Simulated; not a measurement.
Sr6YScB6O18: field gradients at two levels of theory

Cell: an entry of the Crystallography Open Database (COD) whose atoms were relaxed with PBE, the cell held.

```cif
data_Sr6YScB6O18
_symmetry_space_group_name_H-M 'R-3:H'
_symmetry_Int_Tables_number 148
_cell_length_a 12.2840
_cell_length_b 12.2840
_cell_length_c 9.2680
_cell_angle_alpha 90.000
_cell_angle_beta 90.000
_cell_angle_gamma 120.000
loop_
_atom_site_label
_atom_site_type_symbol
_atom_site_symmetry_multiplicity
_atom_site_Wyckoff_symbol
_atom_site_fract_x
_atom_site_fract_y
_atom_site_fract_z
Sr Sr 18 f 0.8023 0.7096 0.3570
Y Y 3 a 0.0000 0.0000 0.0000
Sc Sc 3 b 0.0000 0.0000 0.5000
B B 18 f 0.1971 0.0564 0.7615
O15 O 18 f 0.5958 0.6669 0.4758
O21 O 18 f 0.1644 0.0499 0.6165
O27 O 18 f 0.4984 0.7921 0.5208
```

One atom of each set is listed; the run and its k-mesh use a cell of 32 atoms with edges of 7.74, 7.74, 7.74 Å.

First run. The numbers come from a DFT calculation (PBE, plane waves and PAW, scalar-relativistic, 420 eV cutoff, Γ-centred 3×3×3 k-points, Fermi–Dirac smearing 0.02 eV).

```json
{"site": "Sr", "V_zz (10²¹ V/m²)": "-4.38", "η": "0.78"}
{"site": "Y", "V_zz (10²¹ V/m²)": "-2.24", "η": "0.00"}
{"site": "Sc", "V_zz (10²¹ V/m²)": "1.85", "η": "0.00"}
{"site": "B", "V_zz (10²¹ V/m²)": "2.54", "η": "0.19"}
{"site": "O15", "V_zz (10²¹ V/m²)": "-6.12", "η": "0.43"}
{"site": "O21", "V_zz (10²¹ V/m²)": "-5.59", "η": "0.78"}
{"site": "O27", "V_zz (10²¹ V/m²)": "-5.58", "η": "0.79"}
```

Second run. The same atoms and settings, except that the functional is r2SCAN and the cutoff is 500 eV.

(1) What does the second run give?

## Answers

(1) 

| site | V_zz | η | change of V_zz |
| --- | --- | --- | --- |
| Sr | -4.50 | 0.80 | -0.12 |
| Y | -2.24 | 0.00 | 0.00 |
| Sc | 1.89 | 0.00 | +0.04 |
| B | 2.67 | 0.19 | +0.13 |
| O15 | -6.25 | 0.44 | -0.13 |
| O21 | -5.73 | 0.76 | -0.14 |
| O27 | -5.75 | 0.82 | -0.17 |

The largest change of V_zz is on O27, from -5.58 to -5.75. In per cent, |V_zz| changes by +3 on Sr, 0 on Y, +2 on Sc, +5 on B, +2 to +3 on O (all sites that start above 0.5).

Without spin–orbit coupling (the program notes it for Sr and Y) the gradients can shift by some per cent, and by up to a factor of two, as the program warns.
For the second run: The largest force is 0.4 eV/Å, so the atoms aren't at the calculated equilibrium and relaxing them would move these values.

Time and hardware: of two timed runs behind this (inputs of 32 atoms), the shorter needed 86 s of wall time and the longer 2.2 min, on one thread of Arm Neoverse V2. Launch command: `dft run input.yaml --threads 1 --pin off --max-ram 3072MiB --backend cpu --events-out ev --progress --plain --runs-dir out`. The hosts were shared, so the times are rough. The program was a development build.
